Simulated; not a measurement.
**A vibration from a frozen displacement in HCl**

The calculation used DFT PBE+D3(BJ), scalar-relativistic, plane waves, PAW. Settings: plane waves to 420 eV, k-mesh 16×16×16 (Γ-centred), Gaussian smearing 0.15 eV. No spin polarisation. Energies are free energies at this smearing, counted from the undisturbed cell; pressure is positive in compression.

The undisturbed cell (as given, not relaxed at this level; it stands at -9.8 GPa, and it needn't be the usual structure):

```yaml
crystal:
  lattice:
    - [0.00000, 2.73750, 2.73750]
    - [2.73750, 0.00000, 2.73750]
    - [2.73750, 2.73750, 0.00000]
  atoms:
    - { symbol: H, position: [0.00000, 0.00000, 0.00000] }
    - { symbol: Cl, position: [0.50000, 0.50000, 0.50000] }
```

Every H atom is moved by x along the Cartesian unit vector (0.000, 0.000, 1.000); the cell and all other atoms stay fixed. The cell's volume is 41.03 Å³; the moved atoms weigh 1.008 u together and the others 35.450 u. Some rows repeat others by symmetry and weren't run.

```
  x (Å)  ΔE (meV/cell) total force on the moved atoms along the move (eV/Å) pressure (GPa)
-0.1000         -18.72                                               -0.3746         -9.7896
-0.0875         -14.33                                               -0.3277         -9.7848
-0.0750         -10.53                                               -0.2808         -9.7807
-0.0625          -7.31                                               -0.2339         -9.7773
-0.0500          -4.68                                               -0.1871         -9.7745
-0.0375          -2.63                                               -0.1403         -9.7723
-0.0250          -1.17                                               -0.0935         -9.7708
-0.0125          -0.29                                               -0.0468         -9.7699
 0.0000           0.00                                                0.0000         -9.7696
 0.0125          -0.29                                                0.0468         -9.7699
 0.0250          -1.17                                                0.0935         -9.7708
 0.0375          -2.63                                                0.1403         -9.7723
 0.0500          -4.68                                                0.1871         -9.7745
 0.0625          -7.31                                                0.2339         -9.7773
 0.0750         -10.53                                                0.2808         -9.7807
 0.0875         -14.33                                                0.3277         -9.7848
 0.1000         -18.72                                                0.3746         -9.7896
```

Q: What frequency belongs to this motion?

A: The force constant is k = −dF/dx = -3.744 eV/Å², from the parabola through x = -0.0125, 0 and 0.0125. In every cell the moved atoms swing against the rest, so the mass is μ = m₁m₂/(m₁ + m₂) = 0.980 u, and ν̃ = 521.5 cm⁻¹ × √(|k|/μ) = 1019i cm⁻¹, at this cell's pressure of -9.8 GPa. To first order in x, and within 1 %, the force on every atom lies along the move and, within each of the two groups, in proportion to the atom's mass, so this is itself a mode at the zone centre of this cell.

Q: Where does the displacement stop?

A: Not within the scan: the energy still falls at its end, so along this line the minimum lies further out.

No gap shows at this level, though a semilocal functional can close a small gap that the real compound has; without a gap these slopes depend on the k mesh and the smearing.

Cost: 9 of the runs behind this (PBE+D3(BJ) single point; inputs of 2 atoms) took 2.3 to 7.1 s of wall time each (median 5.9 s), on one thread (processor not recorded). Launch command: `dft run input.yaml --threads 1 --pin off --max-ram 1228MiB --backend cpu --events-out ev --progress --plain --runs-dir out`. The program was a development build.
